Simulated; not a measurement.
## Z2 indices of K$_{2}$PtC$_{2}$ (computed with an electronic-structure code)

Space group P-3m1 (No. 164), 5 atoms in the cell of the first input below: a = 5.138 Å, b = 5.138 Å, c = 5.196 Å, α = 90.00°, β = 90.00°, γ = 120.00°.

The structure comes from the Materials Project database of computed cells (whether it is a measured phase wasn't checked), with its volume kept and shape and atoms relaxed; such computed volumes mostly lie a few per cent over measured ones, and more in layered crystals (pressure -0.5 GPa with this functional, without spin–orbit coupling). Functional: PBEsol.

Input:

```yaml
crystal:
  lattice:
    - [5.1377394124, 0.0, 0.0]
    - [-2.5688697062, 4.4494128491, 0.0]
    - [0.0, 0.0, 5.1957566115]
  atoms:
    - { symbol: C, position: [0.0, 0.0, 0.8773570751] }
    - { symbol: C, position: [0.0, 0.0, 0.1226429249] }
    - { symbol: K, position: [0.3333333333, 0.6666666667, 0.773077402] }
    - { symbol: K, position: [0.6666666667, 0.3333333333, 0.226922598] }
    - { symbol: Pt, position: [0.0, 0.0, 0.5] }
basis:
  ecutwfc: 420
  ecutrho_ratio: 4
kpoints:
  mp_grid: { grid: [4, 4, 4] }
hamiltonian:
  xc: pbesol
scf:
  occupations: { method: gaussian, width: 0.05 }
output:
  forces: true
  stress: true
  eigenvalues: true
  populations: true
  topological_invariants: true
magnetization:
  noncollinear: true
  spin_orbit: true
```

```bash
dft run input.yaml --threads 8 --pin off --max-ram 15360MiB --backend cpu --events-out ev --progress --plain --runs-dir out
```

Time: 47 s on 8 threads of Arm Neoverse V1, with other jobs on the host, peak memory 1.2 GiB.

Without spin–orbit coupling the gap on a 6×6×6 mesh is 0.86 eV. With it, in a separate run (self-consistent on 6×6×6, bands on 8×8×8), a gap of 0.57 eV parts the filled from the empty bands (a gap on a mesh is an upper bound, as the edges may lie between its points, so gaps on unlike meshes don't measure the coupling's effect alone). The indices are those of the lowest 44 bands, and their direct separation from the next band is open.

Odd-parity bands among them at the eight time-reversal-invariant momenta (inversion centre at 0.000 0.000 0.000):

| k | odd bands |
| --- | --- |
| 0.0 0.0 0.0 | 20 |
| 0.0 0.0 0.5 | 26 |
| 0.0 0.5 0.0 | 20 |
| 0.0 0.5 0.5 | 26 |
| 0.5 0.0 0.0 | 20 |
| 0.5 0.0 0.5 | 26 |
| 0.5 0.5 0.0 | 20 |
| 0.5 0.5 0.5 | 26 |

**Question.** What are the Z2 indices by the rule of Fu and Kane?

**Answer.** Each Kramers pair counts once, so δ = (−1)^(odd bands / 2): +, −, +, −, +, −, +, −. The product of all eight gives ν0, the products over the planes k_i = 1/2 the weak indices: (0;000). The Wilson-loop planes give (0;000).

**Question.** The cell is scaled in volume by 0.96 and 1.05 with the atoms carried along. Do the indices change?

**Answer.** No.

| volume ratio | pressure with spin–orbit coupling (GPa) | smallest direct separation sampled (eV) | at k | separation | Z2 |
| --- | --- | --- | --- | --- | --- |
| 0.96 | 2.3 | 0.572 | 0.00 -0.50 -0.50 | open | (0;000) |
| 1.00 | -0.5 | 0.595 | 0.00 -0.50 -0.50 | open | (0;000) |
| 1.05 | -3.2 | 0.622 | 0.00 -0.50 -0.50 | open | (0;000) |

Caveats: Kohn–Sham gaps are too small; Z2 indices don't see topology that rests on crystal symmetry, and an even number of inversions cancels; atoms feel forces of up to 0.59 eV/Å at volume ratio 0.96; atoms feel forces of up to 0.87 eV/Å at volume ratio 1.05.

The alternating signs of δ don't signal a band inversion. They follow from where the filled states are centred: Pt lies half a cell along c from the inversion centre used here, so Pt-centred states of either parity change sign between the two k planes normal to the chains, while states centred on the C–C bond do not, and the number of filled Kramers pairs centred on Pt is odd. Taking Pt as the inversion centre instead would leave the signs of δ as they are, since the 44 bands form an even number of pairs. The counts of 20 and 26 are just what closed-shell K cations, acetylide dianions and formally zero-valent Pt with a filled d shell would give, if the 44 bands include the K and Pt semicore shells. This suggests a trivial insulator whose filled bands match an atomic limit. It doesn't measure ionicity, since Pt–C covalency can mix states of like symmetry without altering the counts.

The smallest sampled direct separation grows steadily on expansion, from 0.572 to 0.622 eV, probably because weaker overlap between neighbouring units narrows the bands and outweighs the reduced bonding–antibonding splitting. Compression therefore moves the system towards a closure, but only slightly, and nothing in the sampled range suggests that an inversion is near.
